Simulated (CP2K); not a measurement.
Here is a CP2K 2026.2 calculation.

The input bao2_bands.inp:

```
&GLOBAL
  PROJECT bao2_bands
  RUN_TYPE ENERGY
  PRINT_LEVEL LOW
&END GLOBAL
&FORCE_EVAL
  METHOD QS
  &DFT
    BASIS_SET_FILE_NAME BASIS_MOLOPT_UZH
    POTENTIAL_FILE_NAME POTENTIAL_UZH
    &MGRID
      CUTOFF 850
      REL_CUTOFF 60
      NGRIDS 4
    &END MGRID
    &QS
      METHOD GPW
      EPS_DEFAULT 1.0E-9
    &END QS
    &KPOINTS
      SCHEME MONKHORST-PACK 10 10 10
      GAMMA_CENTERED T
      SYMMETRY T
      SYMMETRY_BACKEND SPGLIB
    &END KPOINTS
    &SCF
      SCF_GUESS ATOMIC
      EPS_SCF 1.0E-6
      MAX_SCF 100
      ADDED_MOS 12
      CHOLESKY OFF
      EPS_EIGVAL 1.0E-7
      &DIAGONALIZATION ON
        ALGORITHM STANDARD
      &END DIAGONALIZATION
      &MIXING ON
        METHOD BROYDEN_MIXING
        ALPHA 0.4
        BETA 1.5
        NBUFFER 8
      &END MIXING
      &SMEAR ON
        METHOD FERMI_DIRAC
        ELECTRONIC_TEMPERATURE 580.23
      &END SMEAR
    &END SCF
    &XC
      &XC_FUNCTIONAL
        &MGGA_X_TB09
        &END MGGA_X_TB09
        &LDA_C_PW
        &END LDA_C_PW
      &END XC_FUNCTIONAL
    &END XC
    &PRINT
      &KPOINTS ON
      &END KPOINTS
      &MULLIKEN ON
      &END MULLIKEN
      &MO ON
        ENERGIES T
        OCCUPATION_NUMBERS T
        &EACH
          QS_SCF 0
        &END EACH
        ADD_LAST NUMERIC
      &END MO
      &LOWDIN ON
      &END LOWDIN
      &HIRSHFELD ON
        SHAPE_FUNCTION DENSITY
      &END HIRSHFELD
      &BAND_STRUCTURE
        FILE_NAME bands.bs
        ADDED_MOS 6
        &KPOINT_SET
          UNITS B_VECTOR
          NPOINTS 6
          SPECIAL_POINT GAMMA 0.00000000 0.00000000 0.00000000
          SPECIAL_POINT X 0.50000000 -0.50000000 0.00000000
          SPECIAL_POINT Y 0.50000000 -0.50000000 0.15726165
          SPECIAL_POINT S 0.32863083 -0.32863083 0.32863083
          SPECIAL_POINT GAMMA 0.00000000 0.00000000 0.00000000
          SPECIAL_POINT Z 0.50000000 0.50000000 -0.50000000
          SPECIAL_POINT S1 0.67136918 0.32863083 -0.32863083
          SPECIAL_POINT N 0.50000000 0.00000000 0.00000000
          SPECIAL_POINT P 0.75000000 -0.25000000 -0.25000000
          SPECIAL_POINT Y1 0.84273835 0.15726165 -0.50000000
          SPECIAL_POINT Z 0.50000000 0.50000000 -0.50000000
        &END KPOINT_SET
        &KPOINT_SET
          UNITS B_VECTOR
          NPOINTS 6
          SPECIAL_POINT X 0.50000000 -0.50000000 0.00000000
          SPECIAL_POINT P 0.75000000 -0.25000000 -0.25000000
        &END KPOINT_SET
      &END BAND_STRUCTURE
    &END PRINT
  &END DFT
  &SUBSYS
    &CELL
      A 4.3259028849 0.0000000000 0.0000000000
      B 0.9850598415 4.2122550823 0.0000000000
      C -2.6554813632 -2.1061275412 2.6881371394
      PERIODIC XYZ
    &END CELL
    &COORD
      SCALED
      Ba  0.0000000000 0.0000000000 0.0000000000
      O   0.6093000000 0.6093000000 0.0000000000
      O   0.3907000000 0.3907000000 0.0000000000
    &END COORD
    &KIND Ba
      BASIS_SET TZVP-MOLOPT-PBE-GTH-q10
      POTENTIAL GTH-PBE-q10
    &END KIND
    &KIND O
      BASIS_SET TZVP-MOLOPT-PBE-GTH-q6
      POTENTIAL GTH-PBE-q6
    &END KIND
    &PRINT
      &ATOMIC_COORDINATES ON
      &END ATOMIC_COORDINATES
      &CELL ON
      &END CELL
      &SYMMETRY ON
      &END SYMMETRY
    &END PRINT
  &END SUBSYS
  &PRINT
    &FORCES ON
    &END FORCES
  &END PRINT
&END FORCE_EVAL
```

Potentials or basis: POTENTIAL_UZH Ba GTH-PBE-q10, O GTH-PBE-q6; TZVP-MOLOPT-PBE-GTH basis.

Run with:

```sh
$ OMP_NUM_THREADS=1 cp2k.psmp -i bao2_bands.inp -o bao2_bands.out
```

(1) Estimate the band gap on the k mesh.

(2) Estimate the Mulliken charges.

(3) Predict the band gap along the path.

## Answers

(1) 2.68 eV, direct.

(2) Ba +1.69; O -0.84 e.

(3) 2.68 eV, direct.

Caveat: this is a model potential without an energy functional, so only levels have meaning; spin-orbit coupling is left out, which moves the levels of the heavy elements; the basis of atomic orbitals isn't converged, which shifts pressures, moduli and gaps.

Time and hardware: a run of the TB-mBJ band structure behind this (3 atoms in its input) took 6.7 min (wall time) on one thread of Arm Neoverse V2. The host was shared with other jobs.
